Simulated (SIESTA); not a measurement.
## CaF2 under changes of volume

One of the cells (14.667 Å³/atom); the others are scaled copies at fixed shape and fractional positions:

```
Ca F
1.0
     3.53250    0.00000    0.00000
     0.00000    4.16744    0.00000
     0.00000    0.00000    5.97778
Ca F
2 4
Cartesian
  0.0000 3.5633 1.2070
  0.0000 0.6041 4.1959
  1.7663 3.7939 2.8698
  0.0000 1.5287 2.0982
  0.0000 2.6387 5.0871
  1.7663 0.3735 5.8587
```

The cell comes from a database or a generator and needn't be the stable form of this composition.

```yaml
Program: SIESTA 5.4.2
Functional: LDA
Potentials_or_basis: PseudoDojo 0.4 standard (LDA files)
Basis: DZP (energy shift 0.003 Ry; two zetas on semicore shells; d shell added on Ca)
Grid_cutoff: 800 Ry
Energy_shift: 0.003 Ry
k_mesh: 6 × 5 × 4
Occupations: fermi-dirac, width 0.05 eV
Spin: no spin polarisation
```

```csv
volume (Å³/atom),energy over the lowest point (meV/atom),pressure (GPa),gap on the mesh (eV),largest force (eV/Å)
13.787,0.00,-3.4,6.11,0.095
14.080,7.75,-5.0,6.04,0.115
14.374,18.34,-6.5,5.97,0.143
14.667,31.47,-7.8,5.90,0.181
14.960,46.85,-9.0,5.83,0.215
15.254,?,?,?,?
15.547,83.36,-10.9,5.68,0.275
```

Q: What does the run at 15.254 Å³/atom give?

A: Energy over the lowest point 64.22 meV/atom; pressure -10.0 GPa; gap on the mesh 5.75 eV; largest force 0.247 eV/Å.

Worked out: A Birch-Murnaghan fit of order 3 (a polynomial in V^(-2/3)) to the other rows has no minimum within the range. It gives 64.25 meV/atom at 15.254 Å³/atom, against the run's 64.22, and -dE/dV = -10.0 GPa, against -10.0. A straight line through the other rows of the gap, of slope -3.57 eV per unit of ln V, gives 5.76 eV, against the run's 5.75.

Energies are extrapolated to zero smearing.

Caveats: an odd mesh through Γ misses points on the zone boundary, where band edges often lie; the basis of atomic orbitals isn't converged, which shifts pressures, moduli and gaps.

Cost: 7 timed runs behind this (LDA single point; inputs of 6 atoms) took 60 to 67 s of wall time each (median 61 s), on one thread of Intel Xeon 6975P-C (Granite Rapids). Launch command of the longest: `siesta CaF2.fdf > CaF2.out 2>&1`. The hosts were shared with other jobs.
